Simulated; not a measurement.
Pb: changes ranked by their effect on the pressure

```
CELL_PARAMETERS angstrom
0.00000 2.49475 2.49475
2.49475 0.00000 2.49475
2.49475 2.49475 0.00000
ATOMIC_POSITIONS crystal
Pb 0.00000 0.00000 0.00000
```

The cell is the one relaxed in the Materials Project (mp-20483), not relaxed further here; entries there can be hypothetical.

Level of theory: DFT, LDA, all-electron LAPW, scalar-relativistic.

The runs use a Γ-centred 13×13×13 k mesh, Fermi–Dirac smearing of 0.05 eV, basis error target 1 meV/atom, no spin polarisation.

Spin–orbit coupling is off unless a change turns it on.

In this reference run the pressure is -2.9 GPa (positive in compression). Each change below is made alone, on the same k mesh, with fractional coordinates held unless an atom is moved; x, y and z are the Cartesian axes.

(1) Order the changes by the shift of the pressure, most negative first.
A. functional r2scan
B. volume scaled by 0.97
C. no relativity
D. spin-orbit coupling on
E. functional pbe
F. volume scaled by 1.03

## Answers

(1) F (-1.0 GPa), D (+0.3 GPa), B (+1.2 GPa), C (+2.1 GPa), A (+3.0 GPa), E (+4.2 GPa).

Timing: 7 timed runs behind this took 7.2 to 84 s of wall time each (median 8.9 s), on one thread of Arm Neoverse V1 (where recorded). Launch command of the longest: `dft run input.yaml --threads 1 --pin off --max-ram 2048MiB --backend cpu --events-out ev --progress --plain --runs-dir out`. Some hosts were shared with other jobs. The program was a development build.
